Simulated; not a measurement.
# VSb2 (I4/mcm): equation of state

The task here is to estimate one member of a computed series from the others.

Method: DFT PBE, scalar-relativistic, plane waves, PAW.

Spin polarisation is switched off on purpose; where the compound carries moments, volume, stiffness and gap are then not the real material's.

### The starting structure

It takes space group I4/mcm (No. 140, tetragonal). Conventional cell: a = 6.605 Å, b = 6.605 Å, c = 5.596 Å, α = 90.00°, β = 90.00°, γ = 90.00°. V (site symmetry 422) is surrounded by 2 V at 2.80 Å and 8 Sb at 2.86 Å. Sb (site symmetry m2m) has 4 V at 2.86 Å and 1 Sb at 2.93 Å as nearest neighbours.

Coordinates:

```
CELL_PARAMETERS angstrom
-3.30270 3.30270 2.79783
3.30270 -3.30270 2.79783
3.30270 3.30270 -2.79783
ATOMIC_POSITIONS crystal
V 0.25000 0.25000 0.00000
V 0.75000 0.75000 0.00000
Sb 0.65686 0.15686 0.81372
Sb 0.15686 0.34314 0.50000
Sb 0.34314 0.84314 0.18628
Sb 0.84314 0.65686 0.50000
```

This cell comes from an earlier session at PBE: 20.346 Å³/atom at -0.01 GPa, on a 10×10×10 mesh.

Volume factors to run: 0.980, 1.020, 0.960, 1.040.

Set-up of the first run:

Contents of input.yaml:

```yaml
crystal:
  lattice:
    - [-3.2805344225, 3.2805344225, 2.7790569167]
    - [3.2805344225, -3.2805344225, 2.7790569167]
    - [3.2805344225, 3.2805344225, -2.7790569167]
  atoms:
    - { symbol: V, position: [0.25, 0.25, 0.0] }
    - { symbol: V, position: [0.75, 0.75, 0.0] }
    - { symbol: Sb, position: [0.6568624969, 0.1568624969, 0.8137249938] }
    - { symbol: Sb, position: [0.1568624969, 0.3431375031, 0.5] }
    - { symbol: Sb, position: [0.3431375031, 0.8431375031, 0.1862750062] }
    - { symbol: Sb, position: [0.8431375031, 0.6568624969, 0.5] }
basis:
  ecutwfc: 420
  ecutrho_ratio: 4
kpoints:
  mp_grid: { grid: [10, 10, 10] }
hamiltonian:
  xc: pbe
scf:
  occupations: { method: gaussian, width: 0.05 }
output:
  forces: true
  stress: true
  eigenvalues: true
relax:
  f_tol: 0.01
  max_steps: 40
  cell: { stress_tol: 0.1, fix: [volume] }
```

Started as:

```bash
dft run input.yaml --threads 1 --pin off --max-ram 2560MiB --backend cpu --events-out ev --progress --plain --runs-dir out
```

Among the steps run: Volume × 0.980; Volume × 1.020; Scaling the volume by 0.960; Volume × 1.040.

One of the session's tables, all rows but one given; the rest of the session is left out.

It belongs to the step «The fit». 

| volume (Å³/atom) | energy (meV/atom) | pressure (GPa) |
| --- | --- | --- |
| 19.532 | 10.99 | 4.51 |
| 19.939 | ? | ? |
| 20.346 | 0.00 | -0.01 |
| 20.752 | 2.48 | -1.90 |
| 21.159 | 9.54 | -3.61 |

Q: Estimate the row for volume (Å³/atom) = 19.939 from the others.

Worked estimate for «energy (meV/atom)». A straight line through the neighbours (19.532, 10.99) and (20.346, 0.00) gives 10.99 + (0.00 − 10.99) × (19.939 − 19.532) / (20.346 − 19.532) = 5.50; a parabola fitted to 3 rows on both sides gives 2.83.

As computed: energy (meV/atom): 2.63; pressure (GPa): 2.13. In «energy (meV/atom)» the line misses by +2.87 and the parabola by +0.20.

Cost: 5 of the runs behind this (inputs of 6 atoms) needed 2.7 to 6.1 min of wall time each (median 3.8 min), on one thread of Arm Neoverse N1. The hosts were shared, so the times are rough. The program was a development build.
